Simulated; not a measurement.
Property card for Be12Fe

Level of theory: DFT PBE, scalar-relativistic, plane waves, PAW.

Plane waves to 420 eV, a k mesh through Γ of 10×10×10 on the computed 13-atom cell and Gaussian smearing (0.10 eV); no spin polarisation.

The structure is relaxed at this level of theory with its symmetry kept. Whether it is the stable form of this composition wasn't checked.

```
CELL_PARAMETERS angstrom
-3.57069 3.57069 2.04108
3.57069 -3.57069 2.04108
3.57069 3.57069 -2.04108
ATOMIC_POSITIONS crystal
Be 0.00000 0.00000 0.50000
Be 0.50000 0.50000 0.50000
Be 0.00000 0.50000 0.00000
Be 0.50000 0.00000 0.00000
Be 0.34540 0.00000 0.34540
Be 0.65460 0.00000 0.65460
Be 0.00000 0.65460 0.65460
Be 0.00000 0.34540 0.34540
Be 0.29047 0.50000 0.79047
Be 0.70953 0.50000 0.20953
Be 0.50000 0.70953 0.20953
Be 0.50000 0.29047 0.79047
Fe 0.00000 0.00000 0.00000
```

| Property | Result |
| --- | --- |
| Space group | I4/mmm (No. 139) |
| Volume per atom | 54.0 bohr³ |
| Formation energy from the elements' standard states (uncorrected) | -0.041 eV/atom |
| Kohn–Sham band gap | none (metal) |
| Density of states at the Fermi level | 3.42 states/eV per cell |
| Bulk modulus | 132 GPa |
| Its pressure derivative | 3.5 |

Spin polarisation was left out, and a magnetic state may lie lower.

A ferromagnetic start lost its moments in a first run, so spin was left out; other magnetic orders weren't tried.

Cost: 9 runs of about 8.4 core-minutes in all, on Intel Xeon 6975P-C (Granite Rapids) (shared hosts).